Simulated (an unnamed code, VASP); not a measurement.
**One calculation of MgTe, two programs**

Contents of INCAR:

```
ALGO = Normal ; EDIFF = 1E-6
ENCUT = 520 ; GGA = CA
ISIF = 2 ; ISMEAR = 0
LASPH = T ; LCHARG = F
LREAL = F ; LWAVE = F
NBANDS = 16 ; NELM = 100
PREC = Accurate ; SIGMA = 0.1
```

KPOINTS

```
k-points
0
Gamma
  6 6 4
```

POSCAR

```
MgTe
1.0
    4.2142942202      0.0000000000      0.0000000000
   -2.1071471101      3.6496858537      0.0000000000
    0.0000000000      0.0000000000      6.8621117800
Mg Te
2 2
Direct
    0.0000000000      0.0000000000      0.5000000000
    0.0000000000      0.0000000000      0.0000000000
    0.3333333300      0.6666666700      0.2500000000
    0.6666666700      0.3333333300      0.7500000000
```

Input for the unnamed code:

```yaml
crystal:
  lattice:
    - [4.2142942202, 0.0, 0.0]
    - [-2.1071471101, 3.6496858537, 0.0]
    - [0.0, 0.0, 6.86211178]
  atoms:
    - { symbol: Mg, position: [0.0, 0.0, 0.5] }
    - { symbol: Mg, position: [0.0, 0.0, 0.0] }
    - { symbol: Te, position: [0.33333333, 0.66666667, 0.25] }
    - { symbol: Te, position: [0.66666667, 0.33333333, 0.75] }
basis:
  ecutwfc: 420
kpoints:
  mp_grid: { grid: [6, 6, 4] }
hamiltonian:
  xc: lda
scf:
  occupations: { method: gaussian, width: 0.1 }
output:
  forces: true
  stress: true
  eigenvalues: true
```

The cell comes from a database or a generator and needn't be the stable form of this composition.

Alike in both runs: task single point; functional LDA; k mesh 6 × 6 × 4; occupations gaussian, width 0.1 eV; no spin polarisation.

```csv
,VASP,unnamed code
version,VASP 6.6.1,unnamed code
potentials or method,"VASP PAW LDA potentials, release 64 (Mg, Te)","scalar-relativistic, plane waves, PAW"
plane-wave cutoff (eV),520,420
valence electrons in the cell,16,52
```

The unnamed code gave:

| Quantity | Value |
| --- | --- |
| gap on the k mesh at the Fermi level (eV) | 0.76 |
| least direct gap on the mesh (eV) | 1.68 |
| pressure (GPa) | -2.6 |
| largest component of the traceless stress (GPa) | 0.07 |

Question: Estimate VASP's values.

Answer: gap on the k mesh at the Fermi level (eV): 0.73; least direct gap on the mesh (eV): 1.70; pressure (GPa): -2.7; largest component of the traceless stress (GPa): 0.09.

The two sets of potentials don't hold the same shells in valence.

Caveats: spin-orbit coupling is left out, which moves the levels of the heavy elements. A k mesh can miss the band edges. As with any semilocal functional, this LDA gap is likely too small.
